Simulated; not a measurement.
TmGa3, 4 atoms in the cell. The structure is cubic, space group Pm-3m (No. 221). Conventional cell: a = 4.188 Å, b = 4.188 Å, c = 4.188 Å, α = 90.00°, β = 90.00°, γ = 90.00°. Tm (site symmetry m-3m) has 12 Ga at 2.96 Å as nearest neighbours. Ga (site symmetry 4/mmm) has 4 Tm at 2.96 Å and 8 Ga at 2.96 Å as nearest neighbours. 

```yaml
Program: an electronic-structure code
Task: phonons
Functional: PBEsol
Potentials_or_basis: built-in PAW
Cutoff: "420 eV (not typed: the program's choice for these potentials)"
k_mesh: 5 × 5 × 5
Occupations: fermi-dirac, width 0.05 eV
Spin: collinear spin, ferromagnetic start
Starting_moments: "[2.0, 0.0, 0.0, 0.0] μB"
```

Potentials or basis: built-in PAW.

Command:

```bash
$ dft run input.yaml --threads 2 --pin off --max-ram 5632MiB --backend cpu --events-out ev --progress --plain --runs-dir out
```

Hardware: 2 threads of Intel(R) Xeon(R) Platinum 8259CL CPU @ 2.50GHz (Skylake/Cascade Lake), with other jobs on the host.

Task: Estimate the wall time of this run.

Result: Wall time 88 s on 2 threads of Intel(R) Xeon(R) Platinum 8259CL CPU @ 2.50GHz (Skylake/Cascade Lake) (shared host), peak memory 1.3 GiB. Counts: scf iterations 11, plane waves 1365, k points 63, bands 39.
